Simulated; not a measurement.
Computed with DFT PBE, scalar-relativistic, plane waves, PAW. Settings: cutoff 420 eV, Γ-centred meshes spaced at most about 0.3 Å⁻¹, and about 0.25 Å⁻¹ or finer for metals (2π included), Gaussian smearing. No spin polarisation.

These are static total energies at zero pressure.

Compare these two cells of Al2Cu, each relaxed at this level.

A.

```xyz
6
Lattice="2.7952 0.0000 0.0000 -1.3976 2.4207 0.0000 0.0000 0.0000 13.0496" Properties=species:S:1:pos:R:3 pbc="T T T"
Al    0.0000    0.0000    0.0000
Al    0.0000    1.6138   10.6324
Al    0.0000    1.6138    2.4173
Al    0.0000    1.6138    6.5248
Cu    0.0000    0.0000    8.5535
Cu    0.0000    0.0000    4.4962
```

B.

```xyz
6
Lattice="-3.0260 3.0260 2.4422 3.0260 -3.0260 2.4422 3.0260 3.0260 -2.4422" Properties=species:S:1:pos:R:3 pbc="T T T"
Al    0.9607    2.0653    2.4422
Al    0.9607    3.9867    0.0000
Al    2.0653   -0.9607    2.4422
Al    2.0653    0.9607    0.0000
Cu    0.0000    0.0000    1.2211
Cu    0.0000    0.0000    3.6632
```

Question: Which form is favoured at zero pressure, and by what margin per atom?

Answer: B is lower, by 108 meV/atom. A has Al and Cu ordered on hcp sites, space group P-6m2 (No. 187), 14.7 Å³/atom and no gap on its mesh; B has space group I4/mcm (No. 140), 14.9 Å³/atom and no gap. Counting all near atoms (those within 1.25 times the shortest distance at each site), A has Al 12, Cu 12 and B has Al 15, Cu 10. Origin: A, invented; B, reached from a cell as deposited in COD, among other starts. The lowest form computed isn't among them: it has the fluorite type, space group Fm-3m (No. 225), 16.1 Å³/atom, is reached from a Materials Project cell (its symmetry changed) and lies 23 meV/atom below the best shown.

Cells relaxed within their symmetry can be saddle points. Some candidate types were left out of the draw beforehand, so a known form may be missing.
